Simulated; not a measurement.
Crystal: CuO.

```
Cu O
1.0
     2.34465   -1.71340    0.00000
     2.34465    1.71340    0.00000
    -0.86055    0.00000    5.05944
Cu O
2 2
Direct
  0.00320 0.49680 0.00000
  0.49680 0.00320 0.50000
  0.57140 0.40560 0.25370
  0.40560 0.57140 0.75370
```

* Program: an electronic-structure code
* Task: relaxation of cell and atoms
* Functional: BLYP
* Potentials or basis: built-in PAW
* Cutoff: 420 eV (not typed: the program's choice for these potentials)
* k mesh: 10 × 10 × 5
* Occupations: fermi-dirac, width 0.05 eV
* Spin: no spin polarisation

At the start: volume 10.16 Å³/atom.

**Question.** Where does the relaxation end?

**Answer.** It ends after 20 steps and the volume is 11.65 Å³/atom (+14.6 %); space group P4_2/mmc (No. 131, to 0.05 Å).

Step by step:
| step | energy change (eV) | largest force (eV/Å) | volume (Å³) |
| --- | --- | --- | --- |
| 1 | 0.0000 | 0.7787 | 40.65 |
| 2 | -0.1571 | 0.5680 | 42.98 |
| 3 | -0.2494 | 0.2723 | 44.15 |
| 4 | -0.2676 | 0.0261 | 45.37 |
| 5 | -0.2753 | 0.0167 | 45.08 |
| 6 | -0.2754 | 0.0004 | 45.07 |
| 7 | -0.2754 | 0.0012 | 45.09 |
| 8 | -0.3560 | 0.0021 | 45.09 |
| 9 | -0.3878 | 0.0054 | 45.88 |
| 10 | -0.3968 | 0.0169 | 46.37 |
| 11 | -0.3978 | 0.0068 | 46.32 |
| 12 | -0.3977 | 0.0008 | 46.36 |
| 13 | -0.4171 | 0.0025 | 46.36 |
| 14 | -0.4214 | 0.0005 | 46.54 |
| 15 | -0.4218 | 0.0001 | 46.56 |
| 16 | -0.4241 | 0.0001 | 46.56 |
| 17 | -0.4245 | 0.0003 | 46.59 |
| 18 | -0.4248 | 0.0003 | 46.59 |
| 19 | -0.4249 | 0.0007 | 46.59 |
| 20 | -0.4248 | 0.0006 | 46.59 |

Final structure:
```cif
data_structure
_symmetry_space_group_name_H-M 'P 1'
_symmetry_Int_Tables_number 1
_cell_length_a 2.9942
_cell_length_b 2.9942
_cell_length_c 5.1963
_cell_angle_alpha 90.005
_cell_angle_beta 90.005
_cell_angle_gamma 89.890
_cell_volume 46.59
loop_
_atom_site_label
_atom_site_type_symbol
_atom_site_fract_x
_atom_site_fract_y
_atom_site_fract_z
_atom_site_occupancy
Cu1 Cu 0.99424 0.49428 0.00185 1
Cu2 Cu 0.49428 0.99424 0.50185 1
O1 O 0.49426 0.49422 0.25185 1
O2 O 0.49422 0.49426 0.75185 1
```

Caveat: the plane-wave basis is chosen anew once the cell has moved, so the energies of steps on either side of that aren't comparable; the pressure holds a Pulay correction of +0.8 GPa for the finite cutoff; the volume moved by +15 % from the deposited cell, more than functionals usually miss; the run has no spin polarisation; the PAW data sets come from PBE, with cores solved anew for the run's functional, which leaves a small shift of forces and pressure.

The BLYP cell relaxation behind this (4 atoms in its input) took 2.5 min (wall time) on 2 threads of Arm Neoverse V2, with a peak memory of 0.43 GiB. Command: `dft run input.yaml --threads 2 --pin off --max-ram 5632MiB --backend cpu --events-out ev --progress --plain --runs-dir out`. The host was shared, and the program was a development build.
